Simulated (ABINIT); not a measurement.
Here is an ABINIT 10.8.3 (patched build) calculation.

run.abi

```
# Datasets: ground state, then fixed potential
ndtset 2

# Pseudopotentials
pp_dirpath "./"
pseudos "Ti.GGA_PBE-JTH.xml, S.GGA_PBE-JTH.xml"

# Structure
acell 3.412 3.412 5.695 Angstrom
rprim
     1.0000000000     0.0000000000     0.0000000000
    -0.5000000000     0.8660254038     0.0000000000
     0.0000000000     0.0000000000     1.0000000000
ntypat 2
znucl 22 16
natom 3
typat 1 2 2
xred
     0.0000000000     0.0000000000     0.0000000000
     0.6666666667     0.3333333333     0.7500000000
     0.3333333333     0.6666666667     0.2500000000

# Plane-wave basis
ecut 20.0
pawecutdg 40.0

# Exchange and correlation
ixc 15

# Bands and occupations
occopt 3
tsmear 0.00183747

# SCF cycle
nstep 100

# Output
iomode 3
prtwf 0
prteig 0
prtebands 0
enunit 1
prtden1 1

# Dataset 1
kptopt1 1
ngkpt1 9 9 5
nshiftk1 1
shiftk1 0.0 0.0 0.0
nband1 16
tolvrs1 1.0e-9

# Dataset 2: bands along G-M-K-G-A-L-H-A
iscf2 -2
getden2 1
nband2 20
nbdbuf2 2
tolwfr2 1.0e-12
kptopt2 -7
ndivsm2 5
prteig2 1
kptbounds2
     0.0000000000     0.0000000000     0.0000000000
     0.5000000000     0.0000000000     0.0000000000
     0.3333333333     0.3333333333     0.0000000000
     0.0000000000     0.0000000000     0.0000000000
     0.0000000000     0.0000000000     0.5000000000
     0.5000000000     0.0000000000     0.5000000000
     0.3333333333     0.3333333333     0.5000000000
     0.0000000000     0.0000000000     0.5000000000
```

Potentials or basis: JTH PAW PBE v2.0.

Command:

```console
$ abinit run.abi > log 2>&1
```

Question: What does it give for the pressure?

Answer: 3.1 GPa.

Question: Estimate the largest force.

Answer: 0.067 eV/Å.

Levels at the corners of the path, in eV from the Fermi level:
```csv
point,band 10,band 11,band 12,band 13,band 14,band 15
Γ,-0.05,0.05,0.05,0.50,0.50,0.93
M,-2.64,-2.64,-1.60,0.22,1.53,1.93
K,-2.65,-2.65,-2.34,1.17,1.79,1.79
Γ,-0.05,0.05,0.05,0.50,0.50,0.93
A,-2.41,-0.13,-0.13,0.49,0.49,1.50
L,-2.81,-1.28,-1.27,-0.03,1.53,1.90
H,-3.01,-2.22,-2.22,1.19,1.48,1.48
A,-2.41,-0.13,-0.13,0.49,0.49,1.50
```

Caveat: the PAW data sets were made with another functional, which shifts forces and pressure a little.

Cost: the RPBE band structure behind this (3 atoms in its input) took 90 s of wall time on one thread of Arm Neoverse V2. The host was shared with other jobs.
